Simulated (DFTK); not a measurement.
Mn3Si:

```
Mn Si
1.0
     0.00000    2.86100    2.86100
     2.86100    0.00000    2.86100
     2.86100    2.86100    0.00000
Mn Si
3 1
Direct
  0.75000 0.75000 0.75000
  0.25000 0.25000 0.25000
  0.50000 0.50000 0.50000
  0.00000 0.00000 0.00000
```

Base run:

| Item | Value |
| --- | --- |
| Program | DFTK 0.8.2 |
| Functional | PBE |
| Potentials or basis | dojo.nc.sr.pbe.v0_4_1.standard.upf (PBE) |
| Cutoff | 1306 eV |
| k mesh | 6 × 6 × 6 |
| Occupations | fermi-dirac, width 0.05 eV |
| Spin | no spin polarisation |

Its results: band gap on the k mesh none (metal or under the smearing width); pressure -17.4 GPa.

Problem. The run is repeated on the same cell with these changes: spin from no spin polarisation to collinear spin, antiferromagnetic start. What comes out?

Solution. Band gap on the k mesh none (metal or under the smearing width); pressure -7.2 GPa; net moment 1.01 μB per cell; site moments Mn -0.95, +2.84; Si +0.06 μB.

Of two timed runs behind this (PBE single point; inputs of 4 atoms), the shorter took 1.9 min of wall time and the longer 6 min, on one thread of AMD EPYC 9R45 (Zen 5). Launch command: `julia --threads=1 run.jl`. The hosts were shared with other jobs.
